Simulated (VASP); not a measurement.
A run of VASP 6.6.1:

The input INCAR:

```
PREC = Accurate
ENCUT = 520
EDIFF = 1E-6
ISMEAR = 0
SIGMA = 0.1
LREAL = F
LASPH = T
NELM = 60
ALGO = Fast
ISIF = 2
LWAVE = F
LCHARG = F
GGA = PE
NBANDS = 20
```

File KPOINTS:

```
Automatic mesh
0
Gamma
  6 6 1
```

POSCAR

```
Te2W
1.0
    3.5605951590      0.0000000000      0.0000000000
   -1.7802975795      3.0835658603      0.0000000000
    0.0000000000      0.0000000000     17.3823901800
Te W
2 1
Direct
    0.3333333300      0.6666666700      0.8968331300
    0.3333333300      0.6666666700      0.1031668700
    0.0000000000      0.0000000000      0.0000000000
```

Potentials or basis: VASP PAW PBE potentials, release 64 (Te, W_sv).

Command:

```sh
$ cat potpaw_PBE.64/Te/POTCAR potpaw_PBE.64/W_sv/POTCAR > POTCAR
$ mpirun -np 1 vasp_std > vasp.out
```

Hardware: 1 thread of Intel(R) Xeon(R) Platinum 8488C (Sapphire Rapids), on a shared host.

Problem. How long does it take, and how much memory?

Solution. Wall time 60 s on 1 thread of Intel(R) Xeon(R) Platinum 8488C (Sapphire Rapids), with other jobs on the host, peak memory 0.32 GiB. Counts: scf iterations 20, k points 7.
